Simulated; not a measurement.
Crystal: Be5Pt.

```xyz
6
Lattice="0.0000 2.9813 2.9813 2.9813 0.0000 2.9813 2.9813 2.9813 0.0000" Properties=species:S:1:pos:R:3 pbc="T T T"
Pt    0.0000    0.0000    0.0000
Be    3.7222    2.2404    3.7222
Be    3.7222    3.7222    2.2404
Be    2.2404    3.7222    3.7222
Be    2.2404    2.2404    2.2404
Be    4.4720    4.4720    4.4720
```

The cell is a database's computed one.

| Property | Result |
| --- | --- |
| Program | unnamed code |
| Task | single point |
| Functional | PBEsol |
| Potentials or basis | built-in PAW |
| Cutoff | 420 eV (not typed: the program's choice for these potentials) |
| k mesh | 8 × 8 × 8 |
| Occupations | fermi-dirac, width 0.05 eV |
| Spin | no spin polarisation |

On this cell: pressure -1.9 GPa; largest force 0.088 eV/Å; band gap on the k mesh 0.16 eV, indirect (least direct gap 0.77 eV).

The same run follows on a disturbed copy (atoms moved at random, drawn with an rms of 0.05 Å):

```
Pt Be
1.0
     0.00000    2.98130    2.98130
     2.98130    0.00000    2.98130
     2.98130    2.98130    0.00000
Pt Be
1 5
Direct
  0.99004 0.00230 0.00143
  0.37212 0.88503 0.35782
  0.38000 0.37183 0.87282
  0.86049 0.40532 0.34863
  0.38273 0.37289 0.37748
  0.75462 0.74458 0.75449
```

**Question.** What does the disturbed cell give?

**Answer.** The energy moves by +17.2 meV/atom; pressure -1.2 GPa; largest force 1.081 eV/Å; band gap on the k mesh none (metal or under the smearing width).

Forces on the atoms (eV/Å):
```
Pt  -0.150 -0.007  0.506
Be   0.372  0.231 -0.469
Be   0.080 -0.397  0.378
Be  -0.229  1.057  0.014
Be  -0.066 -0.637 -0.476
Be  -0.006 -0.246  0.048
```

Stress tensor (GPa, compression positive):
```
-1.73 -0.54  0.27
-0.54 -1.06  0.32
 0.27  0.32 -0.92
```

Caveats: the PAW data sets come from PBE, with cores solved anew for the run's functional, which leaves a small shift of forces and pressure; spin-orbit coupling is left out, which moves the levels of the heavy elements (some runs).

Cost: of two timed runs behind this (PBEsol single point; inputs of 6 atoms), the shorter took 1.9 s of wall time and the longer 14 s, on one thread of Intel Xeon at 2.3 GHz. Launch command: `dft run input.yaml --threads 1 --pin off --max-ram 3584MiB --backend cpu --events-out ev --progress --plain --runs-dir out`. The hosts were shared with other jobs. The program was a development build.
